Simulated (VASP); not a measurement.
# BeSe (F-43m) in VASP: notebook, part 2 of 3

VASP 6.6.1.

## (3) G0W0 quasiparticle levels, PBE

File POSCAR:

```
BeSe
1.0
    0.0000000000      2.5350000000      2.5350000000
    2.5350000000      0.0000000000      2.5350000000
    2.5350000000      2.5350000000      0.0000000000
Se Be
1 1
Direct
    0.7500000000      0.7500000000      0.7500000000
    0.0000000000      0.0000000000      0.0000000000
```

File INCAR.step1:

```
SYSTEM = BeSe
  ALGO = Fast
  EDIFF = 1E-8
  ENCUT = 500
  GGA = PE
  ISMEAR = 0
  LASPH = .True.
  LCHARG = .False.
  LREAL = .False.
  LWAVE = .True.
  NELM = 80
  PREC = Accurate
  SIGMA = 0.01
```

File INCAR.step2:

```
SYSTEM = BeSe
  ALGO = Exact
  EDIFF = 1E-8
  ENCUT = 500
  GGA = PE
  ISMEAR = 0
  ISTART = 1
  LASPH = .True.
  LCHARG = .False.
  LOPTICS = .True.
  LREAL = .False.
  LWAVE = .True.
  NBANDS = 77
  NELM = 1
  PREC = Accurate
  SIGMA = 0.01
```

File INCAR.step3:

```
SYSTEM = BeSe
  ALGO = EVGW0
  EDIFF = 1E-8
  ENCUT = 500
  ENCUTGW = 100
  GGA = PE
  ISMEAR = 0
  ISTART = 1
  LASPH = .True.
  LCHARG = .False.
  LREAL = .False.
  LWAVE = .True.
  NBANDS = 77
  NBANDSGW = 12
  NELMGW = 1
  NOMEGA = 64
  PREC = Accurate
  PRECFOCK = Fast
  SIGMA = 0.01
```

File INCAR.step4:

```
SYSTEM = BeSe
  ALGO = BSE
  ANTIRES = 0
  EDIFF = 1E-8
  ENCUT = 500
  ENCUTGW = 100
  GGA = PE
  ISMEAR = 0
  ISTART = 1
  LASPH = .True.
  LCHARG = .False.
  LREAL = .False.
  LWAVE = .False.
  NBANDS = 77
  NBANDSO = 4
  NBANDSV = 4
  NBSEEIG = 10
  OMEGAMAX = 20
  PREC = Accurate
  PRECFOCK = Fast
  SIGMA = 0.01
```

File KPOINTS:

```
k-points
0
Gamma
  5 5 5
  0 0 0
```

Potentials or basis: VASP PAW PBE potentials, release 64 (Se_GW, Be_GW).

Launch:

```
> cat potpaw_PBE.64/Se_GW/POTCAR potpaw_PBE.64/Be_GW/POTCAR > POTCAR
> cp INCAR.step1 INCAR
> mpirun -np 1 vasp_std > vasp.out
> cp INCAR.step2 INCAR
> mpirun -np 1 vasp_std > vasp.out
> cp INCAR.step3 INCAR
> mpirun -np 1 vasp_std > vasp.out
> cp INCAR.step4 INCAR
> mpirun -np 1 vasp_std > vasp.out
```

OUTCAR:

```text
SYSTEM = BeSe
   EDIFF = 1E-8
   ENCUT = 500
   ENCUTGW = 100
   GGA = PE
   ISMEAR = 0
   ISTART = 1
   LASPH = .True.
   LREAL = .False.
   PREC = Accurate
   PRECFOCK = Fast

 ion  position               nearest neighbor table
   1  0.750  0.750  0.750-   2 2.20   2 2.20   2 2.20   2 2.20
   2  0.000  0.000  0.000-   1 2.20   1 2.20   1 2.20   1 2.20

  LATTYP: Found a face centered cubic cell.
 ALAT       =     5.0700000000

  Lattice vectors:

 A1 = (   0.0000000000,   2.5350000000,   2.5350000000)
 A2 = (   2.5350000000,   0.0000000000,   2.5350000000)
 A3 = (   2.5350000000,   2.5350000000,   0.0000000000)

Analysis of symmetry for initial positions (statically):
[... 130 lines left out ...]
     AMIX_MAG =   1.60;   BMIX_MAG =  1.00
  volume/ion in A,a.u.               =      16.29       109.93
  Fermi-wavevector in a.u.,A,eV,Ry     =   1.025141  1.937235 14.298549  1.050914
  Thomas-Fermi vector in A             =   2.158965
   LORBIT       =      0    0 simple, 1 ext, 2 COOP (PROOUT), +10 PAW based schemes
   GGA     = PE    functional components
   LHFCALC =     T    Hartree Fock is set to
   PRECFOCK=fast      Normal, Fast or Accurate (Low or Medium for compatibility)
   ENCUT4O =  -1.0   cutoff for four orbital integrals eV
   NKREDX  =     1    reduce k-point grid by
   NKREDY  =     1    reduce k-point grid by
   NKREDZ  =     1    reduce k-point grid by
   AEXX    =    1.0000 exact exchange contribution
   HFSCREEN=    0.0000 screening length (either q_TF or 0.3 A-1)
   HFSCREENC=   0.0000 screening length for correlation (either q_TF or 0.3 A-1)
   ENCUTFOCK=  -1.0 apply spherical cutoff to Coloumb kernel
   IVDW    =     0    specifies the selected vdW correction
   LEPSILON=     F    determine dielectric tensor
   LRPA    =     F    only Hartree local field effects (RPA)
   LRPAFORCE           =     F    calculate RPA forces
   ENCUTGW             = 100.0    cutoff for response function in eV
   ENCUTGWSOFT         =  80.0    soft cutoff for Coulomb kernel in GW response function in eV
   ENCUTLF             =  -1.0    cutoff for local field effects
   NELMGW              =     1    number of iterations in solving QP/BSE equation
   NELMHF              =     1    number of iterations in the inner HF iteration
   NKREDLFX            =     1    NKREDLFY  =   1   NKREDLFZ  =   1
 non-spin polarized calculation
 Gauss-broadening in eV      SIGMA  =   0.01
  energy-cutoff  :      500.00
  volume of cell :       32.58
 maximum number of plane-waves:       869
 NGX is ok and might be reduce to    28
  NGX = 16; NGY = 16; NGZ = 16
   NGX = 13   NGY = 13   NGZ = 13
 maximum number of plane-waves:        79
 NGX is ok and might be reduce to    14

 BSE (scaLAPACK) attempting allocation of   0.044 Gbyte  rank=   1666

=======================================================================
```

OUTCAR.step1:

```text
SYSTEM = BeSe
   EDIFF = 1E-8
   ENCUT = 500
   GGA = PE
   ISMEAR = 0
   LASPH = .True.
   LREAL = .False.
[... 316 lines left out ...]
      3.80250      3.80250      3.80250         0.000000      0.000000      0.000000
      0.00000      0.00000      0.00000        -0.000000     -0.000000     -0.000000
 -----------------------------------------------------------------------------------
    total drift:                               -0.000000     -0.000000     -0.000000

  FREE ENERGIE OF THE ION-ELECTRON SYSTEM (eV)
  ---------------------------------------------------
  free  energy   TOTEN  =        -8.7534347558 eV

  energy  without entropy=       -8.7534347558  energy(sigma->0) =       -8.75343476
```

Wall time 78 s (1 thread of Intel Xeon 6975P-C (Granite Rapids), shared host); peak memory 0.43 GiB.

What came out:

```
Band gap on the k mesh, mean-field level : 2.77 eV, indirect (least direct gap 4.67 eV)
Quasiparticle gap                        : 3.78 eV
Least direct quasiparticle gap           : 6.02 eV
```

Dielectric function (mean over the directions given):
```
energy (eV)  real part  imaginary part
       0.32       6.73            0.01
       0.80       6.80            0.02
       1.28       6.95            0.04
       1.76       7.17            0.06
       2.32       7.56            0.09
       2.80       8.05            0.12
       3.28       8.75            0.17
       3.76       9.78            0.26
       4.32      11.78            0.49
       4.80      15.13            1.03
       5.29      24.27            4.22
       5.85      15.31           43.45
       6.33      -2.30           17.37
       6.81      -3.52           18.85
       7.29     -12.73            6.33
       7.85      -2.25            6.70
       8.33      -4.61            2.29
       8.81      -3.88            1.42
       9.37      -1.11            2.59
       9.85       1.39            3.28
      10.33      -4.17            3.56
      10.81      -2.17            3.41
      11.37      -4.74            4.22
      11.85      -3.62            0.73
      12.33      -2.45            0.72
      12.89      -1.98            0.23
      13.37      -1.66            0.28
      13.85      -1.06            0.25
      14.33      -1.40            0.57
      14.89      -0.93            0.19
      15.38      -0.66            0.22
      15.86      -0.47            0.13
      16.42      -0.26            0.56
      16.90      -0.47            0.26
      17.38      -0.37            0.10
      17.86      -0.24            0.07
      18.42      -0.13            0.15
      18.90      -0.07            0.03
      19.38       0.03            0.04
      19.94       0.09            0.01
```

Lowest excitation energies (eV) and strengths:
```
energy  strength
 5.570      24.1
 5.570      24.1
 5.570      24.1
 5.798         0
 5.798         0
 5.798         0
 5.831         0
 5.831         0
 5.835      32.7
 5.835      32.7
```

Caveat: the k mesh is coarse (spacing up to 0.43 Å⁻¹), so the values aren't converged; bands, screening cutoff and mesh are small and nothing is extrapolated, so the quasiparticle values aren't converged; spectra need much finer meshes, so this one isn't converged; an odd mesh through Γ misses points on the zone boundary, where band edges often lie.

## (4) RPA correlation energy, PBE (volume scaled by 1.04)

File POSCAR:

```
BeSe
1.0
    0.0000000000      2.5683590887      2.5683590887
    2.5683590887      0.0000000000      2.5683590887
    2.5683590887      2.5683590887      0.0000000000
Se Be
1 1
Direct
    0.7500000000      0.7500000000      0.7500000000
    0.0000000000      0.0000000000      0.0000000000
```

File INCAR.step1:

```
SYSTEM = BeSe
ALGO = Fast ; EDIFF = 1E-8
ENCUT = 350 ; GGA = PE
ISMEAR = 0 ; LASPH = .TRUE.
LCHARG = .FALSE. ; LREAL = .FALSE.
LWAVE = .TRUE. ; NELM = 100
PREC = Accurate ; SIGMA = 0.05
```

File INCAR.step2:

```
SYSTEM = BeSe
AEXX = 1.0 ; AGGAC = 0.0
ALDAC = 0.0 ; ALGO = EIGENVAL
EDIFF = 1E-8 ; ENCUT = 350
GGA = PE ; ISMEAR = 0
ISTART = 1 ; LASPH = .TRUE.
LCHARG = .FALSE. ; LHFCALC = .TRUE.
LREAL = .FALSE. ; LWAVE = .FALSE.
NELM = 1 ; PREC = Accurate
PRECFOCK = Fast ; SIGMA = 0.05
```

File INCAR.step3:

```
SYSTEM = BeSe
ALGO = Exact ; EDIFF = 1E-8
ENCUT = 350 ; GGA = PE
ISMEAR = 0 ; ISTART = 1
LASPH = .TRUE. ; LCHARG = .FALSE.
LOPTICS = .TRUE. ; LREAL = .FALSE.
LWAVE = .TRUE. ; NBANDS = 531
NELM = 1 ; PREC = Accurate
SIGMA = 0.05
```

File INCAR.step4:

```
SYSTEM = BeSe
ALGO = ACFDT ; EDIFF = 1E-8
ENCUT = 350 ; ENCUTGW = 200
GGA = PE ; ISMEAR = 0
ISTART = 1 ; LASPH = .TRUE.
LCHARG = .FALSE. ; LREAL = .FALSE.
LWAVE = .FALSE. ; NBANDS = 531
NELM = 100 ; NOMEGA = 8
PREC = Accurate ; PRECFOCK = Fast
SIGMA = 0.05
```

File KPOINTS:

```
k-points
0
G
  5 5 5
  0 0 0
```

Potentials or basis: VASP PAW PBE potentials, release 64 (Se_GW, Be_GW).

Launch:

```
> cat potpaw_PBE.64/Se_GW/POTCAR potpaw_PBE.64/Be_GW/POTCAR > POTCAR
> cp INCAR.step1 INCAR
> mpirun -np 1 vasp_std > vasp.out
> cp INCAR.step2 INCAR
> mpirun -np 1 vasp_std > vasp.out
> cp INCAR.step3 INCAR
> mpirun -np 1 vasp_std > vasp.out
> cp INCAR.step4 INCAR
> mpirun -np 1 vasp_std > vasp.out
```

OUTCAR:

```text
SYSTEM = BeSe
   EDIFF = 1E-8
   ENCUT = 350
   ENCUTGW = 200
   GGA = PE
   ISMEAR = 0
   ISTART = 1
   LASPH = .TRUE.
   LREAL = .FALSE.
   NELM = 100
   PREC = Accurate
   PRECFOCK = Fast

 ion  position               nearest neighbor table
   1  0.750  0.750  0.750-   2 2.22   2 2.22   2 2.22   2 2.22
   2  0.000  0.000  0.000-   1 2.22   1 2.22   1 2.22   1 2.22

  LATTYP: Found a face centered cubic cell.
 ALAT       =     5.1367181774

  Lattice vectors:

 A1 = (   0.0000000000,   2.5683590887,   2.5683590887)
 A2 = (   2.5683590887,   0.0000000000,   2.5683590887)
 A3 = (   2.5683590887,   2.5683590887,   0.0000000000)

Analysis of symmetry for initial positions (statically):
=====================================================================
 Subroutine PRICEL returns:
 Original cell was already a primitive cell.

 Routine SETGRP: Setting up the symmetry group for a
 face centered cubic supercell.

[... 110 lines left out ...]
   ISYM   =      3    0-nonsym 1-usesym 2-fastsym
   POTIM  = 0.5000    time-step for ionic-motion
   TEBEG  =    0.0;   TEEND  =   0.0 temperature during run
   PSTRESS=    0.0 pullay stress
   NELECT =       8.0000    total number of electrons
   NUPDOWN=      -1.0000    fix difference up-down
   EMIN   =  10.00;   EMAX   =-10.00  energy-range for DOS
   EFERMI =   0.00;   METHOD = LEGACY
   ISMEAR =     0;   SIGMA  =   0.05  broadening in eV -4-tet -1-fermi 0-gaus
   EFERMI_NEDOS =   21; number of points for ismear=-14 and -15
   IALGO  =     38    algorithm
   IMIX   =      4    mixing-type and parameters
     AMIX     =   0.40;   BMIX     =  1.00
     AMIX_MAG =   1.60;   BMIX_MAG =  1.00
  volume/ion in A,a.u.               =      16.94       114.33
  Fermi-wavevector in a.u.,A,eV,Ry     =   1.011826  1.912074 13.929528  1.023791
  Thomas-Fermi vector in A             =   2.144899
   LORBIT       =      0    0 simple, 1 ext, 2 COOP (PROOUT), +10 PAW based schemes
   GGA     = PE    functional components
   LHFCALC =     T    Hartree Fock is set to
   PRECFOCK=fast      Normal, Fast or Accurate (Low or Medium for compatibility)
   ENCUT4O =  -1.0   cutoff for four orbital integrals eV
   NKREDX  =     1    reduce k-point grid by
   NKREDY  =     1    reduce k-point grid by
   NKREDZ  =     1    reduce k-point grid by
   AEXX    =    1.0000 exact exchange contribution
   HFSCREEN=    0.0000 screening length (either q_TF or 0.3 A-1)
   HFSCREENC=   0.0000 screening length for correlation (either q_TF or 0.3 A-1)
   ENCUTFOCK=  -1.0 apply spherical cutoff to Coloumb kernel
   IVDW    =     0    specifies the selected vdW correction
   LEPSILON=     F    determine dielectric tensor
   LRPA    =     F    only Hartree local field effects (RPA)
   LRPAFORCE           =     F    calculate RPA forces
   ENCUTGW             = 200.0    cutoff for response function in eV
   ENCUTGWSOFT         = 160.0    soft cutoff for Coulomb kernel in GW response function in eV
   ENCUTLF             =  -1.0    cutoff for local field effects
   NELMGW              =     1    number of iterations in solving QP/BSE equation
   NELMHF              =     1    number of iterations in the inner HF iteration
   NKREDLFX            =     1    NKREDLFY  =   1   NKREDLFZ  =   1
 non-spin polarized calculation
 Gauss-broadening in eV      SIGMA  =   0.05
  energy-cutoff  :      350.00
  volume of cell :       33.88
 maximum number of plane-waves:       531
 NGX is ok and might be reduce to    24
  NGX = 14; NGY = 14; NGZ = 14
   NGX = 11   NGY = 11   NGZ = 11
 maximum number of plane-waves:       229

      cutoff energy     smooth cutoff   RPA   correlation   Hartree contr. to MP2
---------------------------------------------------------------------------------
            200.000           160.000      -11.0165699932      -16.6559718010
            190.476           152.381      -10.9644882389      -16.6010722634
            181.406           145.125      -10.9092299849      -16.5425359409
            172.768           138.214      -10.8502539532      -16.4797260956
            164.541           131.632      -10.7881299399      -16.4131833397
            156.705           125.364      -10.7214591654      -16.3413154389
            149.243           119.394      -10.6515145429      -16.2654299506
            142.136           113.709      -10.5767064067      -16.1836854742
  linear regression
  converged value                          -11.6710707954      -17.3599869239
```

Run time: 6.4 min. Hardware: 1 thread of Intel Xeon Platinum 8488C (Sapphire Rapids), shared host; peak memory 0.73 GiB.

Results:

* Band gap on the k mesh, mean-field level: 2.85 eV, indirect (least direct gap 4.37 eV)
* RPA correlation energy: -5.836 eV/atom
* RPA total energy per cell: -25.387 eV
* RPA correlation energy per cell: -11.671 eV

Caveat: the k mesh is coarse (spacing up to 0.42 Å⁻¹), so the values aren't converged; an odd mesh through Γ misses points on the zone boundary, where band edges often lie.

[end of part 2 of 3]
